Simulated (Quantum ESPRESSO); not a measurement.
An input for Quantum ESPRESSO 7.5 (FeI2):

Contents of pw.in:

```
&CONTROL
  calculation = 'scf'
  prefix = 'pwscf'
  outdir = './tmp'
  pseudo_dir = './pseudo'
  tprnfor = .true.
  disk_io = 'low'
/
&SYSTEM
  ibrav = 0
  nat = 3
  ntyp = 2
  ecutwfc = 75
  nbnd = 37
  input_dft = 'r2scan'
  occupations = 'smearing'
  smearing = 'fd'
  degauss = 0.00367493
  nspin = 2
  starting_magnetization(1) = 0
  starting_magnetization(2) = 0.1875
/
&ELECTRONS
  conv_thr = 1d-08
  electron_maxstep = 120
  mixing_beta = 0.3
/
ATOMIC_SPECIES
I    126.9045 I_ONCV_PBE-1.2.upf
Fe    55.8450 Fe_ONCV_PBE-1.2.upf
CELL_PARAMETERS angstrom
   4.0400000000    0.0000000000    0.0000000000
  -2.0200000000    3.4987426313    0.0000000000
   0.0000000000    0.0000000000    6.7500000000
ATOMIC_POSITIONS angstrom
I      2.0200000002    1.1662475437    5.0625000000
I     -0.0000000002    2.3324950876    1.6875000000
Fe     0.0000000000    0.0000000000    0.0000000000
K_POINTS automatic
6 6 3 0 0 0
```

Contents of bands.in:

```
&CONTROL
  calculation = 'bands'
  prefix = 'pwscf'
  outdir = './tmp'
  pseudo_dir = './pseudo'
  disk_io = 'low'
  verbosity = 'high'
/
&SYSTEM
  ibrav = 0
  nat = 3
  ntyp = 2
  ecutwfc = 75
  nbnd = 37
  input_dft = 'r2scan'
  occupations = 'smearing'
  smearing = 'fd'
  degauss = 0.00367493
  nspin = 2
  starting_magnetization(1) = 0
  starting_magnetization(2) = 0.1875
/
&ELECTRONS
  conv_thr = 1d-08
  electron_maxstep = 120
  mixing_beta = 0.3
  diago_full_acc = .true.
/
ATOMIC_SPECIES
I    126.9045 I_ONCV_PBE-1.2.upf
Fe    55.8450 Fe_ONCV_PBE-1.2.upf
CELL_PARAMETERS angstrom
   4.0400000000    0.0000000000    0.0000000000
  -2.0200000000    3.4987426313    0.0000000000
   0.0000000000    0.0000000000    6.7500000000
ATOMIC_POSITIONS angstrom
I      2.0200000002    1.1662475437    5.0625000000
I     -0.0000000002    2.3324950876    1.6875000000
Fe     0.0000000000    0.0000000000    0.0000000000
K_POINTS crystal
60
 0.0000000000  0.0000000000  0.0000000000 1
 0.0625000000  0.0000000000  0.0000000000 1
 0.1250000000  0.0000000000  0.0000000000 1
 0.1875000000  0.0000000000  0.0000000000 1
 0.2500000000  0.0000000000  0.0000000000 1
 0.3125000000  0.0000000000  0.0000000000 1
 0.3750000000  0.0000000000  0.0000000000 1
 0.4375000000  0.0000000000  0.0000000000 1
 0.5000000000  0.0000000000  0.0000000000 1
 0.4583333333  0.0833333333  0.0000000000 1
 0.4166666667  0.1666666667  0.0000000000 1
 0.3750000000  0.2500000000  0.0000000000 1
 0.3333333333  0.3333333333  0.0000000000 1
 0.2962962963  0.2962962963  0.0000000000 1
 0.2592592593  0.2592592593  0.0000000000 1
 0.2222222222  0.2222222222  0.0000000000 1
 0.1851851852  0.1851851852  0.0000000000 1
 0.1481481481  0.1481481481  0.0000000000 1
 0.1111111111  0.1111111111  0.0000000000 1
 0.0740740741  0.0740740741  0.0000000000 1
 0.0370370370  0.0370370370  0.0000000000 1
 0.0000000000  0.0000000000  0.0000000000 1
 0.0000000000  0.0000000000  0.1250000000 1
 0.0000000000  0.0000000000  0.2500000000 1
 0.0000000000  0.0000000000  0.3750000000 1
 0.0000000000  0.0000000000  0.5000000000 1
 0.0625000000  0.0000000000  0.5000000000 1
 0.1250000000  0.0000000000  0.5000000000 1
 0.1875000000  0.0000000000  0.5000000000 1
 0.2500000000  0.0000000000  0.5000000000 1
 0.3125000000  0.0000000000  0.5000000000 1
 0.3750000000  0.0000000000  0.5000000000 1
 0.4375000000  0.0000000000  0.5000000000 1
 0.5000000000  0.0000000000  0.5000000000 1
 0.4666666667  0.0666666667  0.5000000000 1
 0.4333333333  0.1333333333  0.5000000000 1
 0.4000000000  0.2000000000  0.5000000000 1
 0.3666666667  0.2666666667  0.5000000000 1
 0.3333333333  0.3333333333  0.5000000000 1
 0.3030303030  0.3030303030  0.5000000000 1
 0.2727272727  0.2727272727  0.5000000000 1
 0.2424242424  0.2424242424  0.5000000000 1
 0.2121212121  0.2121212121  0.5000000000 1
 0.1818181818  0.1818181818  0.5000000000 1
 0.1515151515  0.1515151515  0.5000000000 1
 0.1212121212  0.1212121212  0.5000000000 1
 0.0909090909  0.0909090909  0.5000000000 1
 0.0606060606  0.0606060606  0.5000000000 1
 0.0303030303  0.0303030303  0.5000000000 1
 0.0000000000  0.0000000000  0.5000000000 1
 0.5000000000  0.0000000000  0.5000000000 1
 0.5000000000  0.0000000000  0.3750000000 1
 0.5000000000  0.0000000000  0.2500000000 1
 0.5000000000  0.0000000000  0.1250000000 1
 0.5000000000  0.0000000000  0.0000000000 1
 0.3333333333  0.3333333333  0.0000000000 1
 0.3333333333  0.3333333333  0.1250000000 1
 0.3333333333  0.3333333333  0.2500000000 1
 0.3333333333  0.3333333333  0.3750000000 1
 0.3333333333  0.3333333333  0.5000000000 1
```

Potentials or basis: SG15 PBE 1.2.

Launch:

```console
$ OMP_NUM_THREADS=1 pw.x -in pw.in > pw.out
$ OMP_NUM_THREADS=1 pw.x -in bands.in > bands.out
```

Task: Does this run start?

Result: The run stopped without a result. It printed:

pw.out:

```text
This program is part of the open-source Quantum ESPRESSO suite
     for quantum simulation of materials; please cite
         "P. Giannozzi et al., J. Phys.:Condens. Matter 21 395502 (2009);
         "P. Giannozzi et al., J. Phys.:Condens. Matter 29 465901 (2017);
         "P. Giannozzi et al., J. Chem. Phys. 152 154105 (2020);
     in publications or presentations arising from this work. More details at

     IMPORTANT: XC functional enforced from input :
     Exchange-correlation= R2SCAN
                           (   0   0   0   0   0 497 498)
[... 568 lines left out ...]
     convergence has been achieved in  15 iterations

     Forces acting on atoms (cartesian axes, Ry/au):

     atom    1 type  1   force =     0.00000000    0.00000000    0.02463287
     atom    2 type  1   force =     0.00000000    0.00000000   -0.02463287
     atom    3 type  2   force =    -0.00000000    0.00000000    0.00000000

     Total force =     0.034836     Total SCF correction =     0.000001

=------------------------------------------------------------------------------=
   JOB DONE.
=------------------------------------------------------------------------------=
```

Among its messages:

```text
S matrix not positive definite
```

Time and hardware: the r2SCAN band structure behind this (3 atoms in its input) lasted 7.3 min of wall time on one thread of AMD EPYC 7B13 (Zen 3). The host was shared with other jobs.
